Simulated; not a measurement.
# Mg$_{2}$Ni$_{3}$P (R-3m)

Level of theory: DFT PBE, scalar-relativistic, plane waves, PAW.

Plane waves to 420 eV, a k mesh through Γ of 9×9×9 on the computed 6-atom cell and Gaussian smearing (0.10 eV); no spin polarisation.

The structure is relaxed at this level of theory with its symmetry kept. Whether it is the stable form of this composition wasn't checked.

```
Mg Ni P
1.0
     2.49499    1.44048    3.61920
    -2.49499    1.44048    3.61920
     0.00000   -2.88096    3.61920
Mg Ni P
2 3 1
Direct
  0.37400 0.37400 0.37400
  0.62600 0.62600 0.62600
  0.00000 0.00000 0.50000
  0.00000 0.50000 0.00000
  0.50000 0.00000 0.00000
  0.00000 0.00000 0.00000
```

| Property | Result |
| --- | --- |
| Space group | R-3m (No. 166) |
| Volume per atom | 87.8 bohr³ |
| Formation energy from the elements' standard states (uncorrected) | -0.489 eV/atom |
| Kohn–Sham band gap | none (metal) |
| Density of states at the Fermi level | 3.72 states/eV per cell |
| Löwdin character within 0.5 eV of the Fermi level | Ni 3d 52 %, P 3p 12 %, Ni 4s 9 %, Mg 3s 7 %, unprojected 17 % |
| Bader charges (e) | Mg (2 in the cell) 1.54, Ni (3 in the cell) -0.73, P (1 in the cell) -0.91 |

A ferromagnetic start lost its moments in a first run, so spin was left out; other magnetic orders weren't tried.

Cost: 1 run of about 2.5 core-minutes, on Arm Neoverse V1 (shared hosts).